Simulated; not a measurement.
# MgSe (Fm-3m): convergence with wavefunction cutoff

Aim: find how far wavefunction cutoff must go before the results for MgSe settle, at PBE. This setting moves, with any that are tied to it; all else stays.

Everything below comes from runs of the program. Logs are shortened: lines on timing, memory, paths and dates and some standing lists are left out, and cuts for length are marked.

### 1 The structure

Symmetry: Fm-3m, No. 225, cubic system. The conventional cell has a = 5.451 Å, b = 5.451 Å, c = 5.451 Å, α = 90.00°, β = 90.00°, γ = 90.00°. Around Se (site symmetry m-3m) lie 6 Mg at 2.73 Å. Mg (site symmetry m-3m) is surrounded by 6 Se at 2.73 Å.

### 2 With wavefunction cutoff 200 eV

input.yaml reads:

```yaml
crystal:
  lattice:
    - [0.0, 2.7255, 2.7255]
    - [2.7255, 0.0, 2.7255]
    - [2.7255, 2.7255, 0.0]
  atoms:
    - { symbol: Se, position: [0.5, 0.5, 0.5] }
    - { symbol: Mg, position: [0.0, 0.0, 0.0] }
hamiltonian:
  xc: pbe
  pseudopotentials: { kind: paw }
kpoints:
  mp_grid: { grid: [7, 7, 7] }
scf:
  occupations: { method: cold, width: 0.1 }
output:
  forces: true
  stress: true
  eigenvalues: true
basis:
  ecutwfc: "200 eV"
```

Potentials or basis: built-in PAW.

Started as:

```console
$ dft run input.yaml --threads 2 --pin off --max-ram 5632MiB --backend cpu --events-out ev --progress --plain --runs-dir out
```

Run time: 0.31 s. Hardware: 2 threads of Arm Neoverse V2, shared host; peak memory 0.25 GiB.

What came out:

* Free energy: -7390.6288 eV
* Pressure: 0.8 GPa
* Band gap on the k mesh: 2.14 eV, indirect (least direct gap 2.56 eV)

### 3 With wavefunction cutoff 250 eV

Edit input.yaml of step 2 so:

```diff
@@ -20,2 +20,2 @@
 basis:
-  ecutwfc: "200 eV"
+  ecutwfc: "250 eV"
```

Potentials or basis: built-in PAW.

Started as:

```console
$ dft run input.yaml --threads 2 --pin off --max-ram 5632MiB --backend cpu --events-out ev --progress --plain --runs-dir out
```

Wall time 0.33 s (2 threads of Arm Neoverse V2, shared host); peak memory 0.25 GiB.

Results:

```
Free energy            : -7394.7608 eV
Pressure               : 2.0 GPa
Band gap on the k mesh : 2.07 eV, indirect (least direct gap 2.60 eV)
```

### 4 With wavefunction cutoff 300 eV

Edit input.yaml of step 3 so:

```diff
@@ -20,2 +20,2 @@
 basis:
-  ecutwfc: "250 eV"
+  ecutwfc: "300 eV"
```

Started as:

```console
$ dft run input.yaml --threads 2 --pin off --max-ram 5632MiB --backend cpu --events-out ev --progress --plain --runs-dir out
```

Run time: 0.37 s. Hardware: 2 threads of Arm Neoverse V2, shared host; peak memory 0.26 GiB.

What came out:

* Free energy: -7395.3079 eV
* Pressure: 2.0 GPa
* Band gap on the k mesh: 2.04 eV, indirect (least direct gap 2.61 eV)

### 5 With wavefunction cutoff 350 eV

Edit input.yaml of step 4 so:

```diff
@@ -20,2 +20,2 @@
 basis:
-  ecutwfc: "300 eV"
+  ecutwfc: "350 eV"
```

Started as:

```console
$ dft run input.yaml --threads 2 --pin off --max-ram 5632MiB --backend cpu --events-out ev --progress --plain --runs-dir out
```

Wall time 0.42 s (2 threads of Arm Neoverse V2, shared host); peak memory 0.27 GiB.

Results:

```
Free energy            : -7395.3526 eV
Pressure               : 2.0 GPa
Band gap on the k mesh : 2.04 eV, indirect (least direct gap 2.61 eV)
```

### 6 With wavefunction cutoff 400 eV

Edit input.yaml of step 5 so:

```diff
@@ -20,2 +20,2 @@
 basis:
-  ecutwfc: "350 eV"
+  ecutwfc: "400 eV"
```

Potentials or basis: built-in PAW.

Started as:

```console
$ dft run input.yaml --threads 2 --pin off --max-ram 5632MiB --backend cpu --events-out ev --progress --plain --runs-dir out
```

Run time: 0.49 s. Hardware: 2 threads of Arm Neoverse V2, shared host; peak memory 0.27 GiB.

It converged, with:

```
Free energy            : -7395.3541 eV
Pressure               : 2.0 GPa
Band gap on the k mesh : 2.04 eV, indirect (least direct gap 2.61 eV)
```

### 7 With wavefunction cutoff 450 eV

Edit input.yaml of step 6 so:

```diff
@@ -20,2 +20,2 @@
 basis:
-  ecutwfc: "400 eV"
+  ecutwfc: "450 eV"
```

Started as:

```console
$ dft run input.yaml --threads 2 --pin off --max-ram 5632MiB --backend cpu --events-out ev --progress --plain --runs-dir out
```

It took 0.52 s on 2 threads of Arm Neoverse V2, shared host; peak memory 0.28 GiB.

Results (log left out):

```yaml
Free_energy: -7395.3545 eV
Pressure: 2.0 GPa
Band_gap_on_the_k_mesh: 2.03 eV, indirect (least direct gap 2.61 eV)
```

### 8 With wavefunction cutoff 500 eV

Edit input.yaml of step 7 so:

```diff
@@ -20,2 +20,2 @@
 basis:
-  ecutwfc: "450 eV"
+  ecutwfc: "500 eV"
```

Started as:

```console
$ dft run input.yaml --threads 2 --pin off --max-ram 5632MiB --backend cpu --events-out ev --progress --plain --runs-dir out
```

Run time: 0.58 s. Hardware: 2 threads of Arm Neoverse V2, shared host; peak memory 0.29 GiB.

Results (log left out):

| Property | Result |
| --- | --- |
| Free energy | -7395.3547 eV |
| Pressure | 2.0 GPa |
| Band gap on the k mesh | 2.03 eV, indirect (least direct gap 2.61 eV) |

### 9 With wavefunction cutoff 600 eV

Edit input.yaml of step 8 so:

```diff
@@ -20,2 +20,2 @@
 basis:
-  ecutwfc: "500 eV"
+  ecutwfc: "600 eV"
```

Potentials or basis: built-in PAW.

Started as:

```console
$ dft run input.yaml --threads 2 --pin off --max-ram 5632MiB --backend cpu --events-out ev --progress --plain --runs-dir out
```

Wall time 0.73 s (2 threads of Arm Neoverse V2, shared host); peak memory 0.3 GiB.

Results (log left out):

```yaml
Free_energy: -7395.3548 eV
Pressure: 2.0 GPa
Band_gap_on_the_k_mesh: 2.03 eV, indirect (least direct gap 2.61 eV)
```

### 10 With wavefunction cutoff 800 eV

Edit input.yaml of step 9 so:

```diff
@@ -20,2 +20,2 @@
 basis:
-  ecutwfc: "600 eV"
+  ecutwfc: "800 eV"
```

Potentials or basis: built-in PAW.

Started as:

```console
$ dft run input.yaml --threads 2 --pin off --max-ram 5632MiB --backend cpu --events-out ev --progress --plain --runs-dir out
```

Output:

```text
Warning: RAYON_NUM_THREADS=2 ignored (pool sized by the plan → 2); use --threads N
Engine: dft, aarch64-unknown-linux-gnu
Pseudopotentials: kind: paw
Pseudopotential: Se, paw, valence charge 16, recommended cutoff 420 eV (normal), Se.paw
Pseudopotential: Mg, paw, valence charge 10, recommended cutoff 420 eV (normal), Mg.paw
Functional definition: PBE
  parameter kappa = 0.804
  parameter beta = 0.06672455060314922
  exchange = pbe_x(kappa = kappa, mu = beta*pi^2/3)
  correlation = pbe_c(beta = beta)
Crystal: 2 atoms, lattice volume = 40.492 Å³
Basis set: ecut = 800 eV, 2085 PW (Γ), exchange–correlation on 72×72×72 points (8 copies of the dense FFT grid, shifted against one another)
Bands: 17, of which v1, the nominal top of the filled ones, is band 13 counted from 1 (12 counted from 0)
Symmetry: 48 space group operations
Space group: Fm-3m (ITA 225), of the structure as read, at distance tolerance 3.4e-5 Å
k-points: 20 of 343
Non-local potential: Se, projectors of the file, l = 0: 2, l = 1: 2, l = 2: 3, l = 3: 1
Non-local potential: Mg, projectors of the file, l = 0: 3, l = 1: 2, l = 2: 1
PAW form: soft (Blöchl's): semilocal exchange-correlation on the pseudo side does not see the compensation charge
PAW one-centre angular grid: Se, 590 points (default); XC on 64 Gauss nodes
PAW one-centre angular grid: Mg, 110 points (default); XC on 64 Gauss nodes
Initial density: superposition of atomic densities (neutral atoms: chi_scale 0, normalization atom), corrected by the library's trained network
Initial wavefunctions: pseudopotential atomic-orbital guess
Functional: x = pbe(κ = 0.804, μ = 0.2195149727645171), c = pbe(β = 0.06672455060314922)
SCF iter   1: F=—  HF=-7395.355427 eV  |F-HF|=—  |Δ(HF+E_count)|=         —  Δρ=8.35e-4  dr2=3.55e-4  ethr=1.77e-3  ⟨swp⟩=5.2  Hψ=1665  notcnv=0
preconditioner: auto → none  [insulator: Δε(μ)=2.017 eV  Ē_g=11.271 eV  σ=0.100 eV  W_gap=1.00  n_scr=14 (ndim 8)  ℏωp=16.5 eV  f_vac=0.000  D(μ)=-0.00/eV (n_scr^D=0)  ε∞_Penn≈3.1]
SCF iter   2: F=—  HF=-7395.354908 eV  |F-HF|=—  |Δ(HF+E_count)|=   5.19e-4  S|Δr|=    0.00e0  Δρ=3.88e-4  dr2=6.90e-5  ethr=1.36e-6  ⟨swp⟩=2.1  Hψ=720  notcnv=0
SCF iter   3: F=—  HF=-7395.354925 eV  |F-HF|=—  |Δ(HF+E_count)|=   1.70e-5  S|Δr|=    0.00e0  Δρ=1.85e-4  dr2=1.56e-5  ethr=2.65e-7  ⟨swp⟩=3.0  Hψ=600  notcnv=0
SCF iter   4: F=—  HF=-7395.354917 eV  |F-HF|=—  |Δ(HF+E_count)|=   8.37e-6  S|Δr|=    0.00e0  Δρ=5.53e-5  dr2=7.26e-7  ethr=6.01e-8  ⟨swp⟩=2.0  Hψ=580  notcnv=0
SCF iter   5: F=-7395.354917 eV  HF=-7395.354917 eV  |F-HF|=1.28e-8  |Δ(HF+E_count)|=   4.07e-7  S|Δr|=    0.00e0  Δρ=1.04e-5  dr2=2.91e-8  ethr=3.85e-10  ⟨swp⟩=5.8  Hψ=1475  notcnv=0
SCF 1 converged in 5 iterations: F = -7395.354917 eV  dr2 = 2.91e-8
SCF converged after 5 iterations
Stability not checked: this state was not tested for a lower state beside it, because cold or Methfessel-Paxton smearing, or corrected tetrahedra, fill the levels in a way that the test cannot read (fill_not_monotonic; see scf.lower_state_search)
Free energy (F): -7395.354917 eV
Harris-Foulkes:  -7395.354917 eV  (|F-HF|=1.28e-8)
Internal energy: -7395.354917 eV  (E = F + TS)
E sigma→0 (E₀):  -7395.354917 eV
Fermi energy:    8.852192 eV
Step filling:    the computed levels leave a gap of 2.0348 eV = 20.3 smearing widths at the electron count; against every level under it full and every level over it empty, smearing changes F+E_penalty+E_count by +5.03e-49 meV and its σ→0 estimate by -5.20e-46 meV
--- Per-component energies (eV) ---
  E_band       = -700.592991
  E_kinetic    = 197.093133
  E_local      = -3822.696241  (includes V_loc(G=0)·N_el)
  E_nonlocal   = -501.477249
  E_hartree    = 1686.507981
  E_xc         = -134.858325
  E_vxc        = -137.825764  (∫ρ·V_xc dr)
  E_paw        = -2203.466336  (= ΣΔE_a)
  E_vpaw       = 191.304418  (= ΣTr[D̂ρ^β])
  E_aug_tail   = -0.000003  (compensation charges beyond the density's cutoff)
  E_ewald      = -2616.457878
  E_smearing   = 0.000000  (= −TS)
  E_closure    = 0.000000  (closes the sum)
  Σ components = -7395.354917   (vs F -7395.354917, Δ=0.00e0)
--- Forces (eV/Å), atoms counted from 1 ---
  atom   1  Se     0.00000000    -0.00000000    -0.00000000
  atom   2  Mg    -0.00000000     0.00000000    -0.00000000
  max |Σ_I F_I| component: 1.38e-29 eV/Å
--- Stress (GPa, compression-positive) ---
        2.033704       0.000000      -0.000000
       -0.000000       2.033704       0.000000
       -0.000000       0.000000       2.033704
  P = ⅓ Tr σ = 2.0337 GPa (20.337 kbar)
--- Band table (eV; the first three rows and the last of 20) ---
  k-point 0: bands = ["-67.5786", "-38.4369", "-38.4369", "-38.4306", "-38.4306", "-38.4306", "-34.3313", "-34.3313", "-34.3313", "-5.1796", "7.7662", "7.7662", "7.7662", "10.3731", "15.1896", "15.1896", "15.1896"]
  k-point 1: bands = ["-67.5785", "-38.4369", "-38.4369", "-38.4306", "-38.4306", "-38.4306", "-34.3319", "-34.3313", "-34.3313", "-5.0067", "6.2908", "7.6376", "7.6376", "11.4951", "14.8679", "15.4220", "15.4220"]
  k-point 2: bands = ["-67.5785", "-38.4370", "-38.4370", "-38.4305", "-38.4304", "-38.4304", "-34.3334", "-34.3313", "-34.3313", "-4.5633", "4.2962", "7.3838", "7.3838", "11.8690", "14.6142", "14.6142", "15.9459"]
  k-point 19: bands = ["-67.5784", "-38.4370", "-38.4368", "-38.4305", "-38.4303", "-38.4300", "-34.3336", "-34.3334", "-34.3322", "-3.7324", "4.2937", "4.3119", "5.7836", "11.9288", "14.5123", "15.5434", "16.1862"]
```

Wall time 0.88 s (2 threads of Arm Neoverse V2, shared host); peak memory 0.33 GiB.

What came out:

| Quantity | Value |
| --- | --- |
| Free energy | -7395.3549 eV |
| Pressure | 2.0 GPa |
| Band gap on the k mesh | 2.03 eV, indirect (least direct gap 2.61 eV) |

### 11 Summary

```tsv
wavefunction cutoff	energy less the tightest run, at zero smearing (meV/atom)	pressure (GPa)	gap on the mesh (eV)	SCF cycles	CPU time (s)	peak memory (GiB)
200 eV	2363.04	0.82	2.136	7	0.5	0.25
250 eV	297.07	1.98	2.068	6	0.56	0.25
300 eV	23.52	2.04	2.042	5	0.63	0.26
350 eV	1.17	2.04	2.036	7	0.72	0.27
400 eV	0.39	2.04	2.035	6	0.86	0.27
450 eV	0.23	2.04	2.035	6	0.92	0.28
500 eV	0.12	2.03	2.035	6	1	0.29
600 eV	0.05	2.03	2.035	6	1.3	0.3
800 eV	0.00	2.03	2.035	5	1.6	0.33
```

Against the tightest run, the energy stays within 1 meV/atom from 400 eV on; the pressure stays within 0.1 GPa from 250 eV on; the gap on the mesh stays within 0.01 eV from 300 eV on. The tightest run that finished is the yardstick and may itself not be fully converged.

Caveats: odd divisions of the mesh miss points on the zone boundary, where band edges often lie, so the gap on the mesh can be too wide.
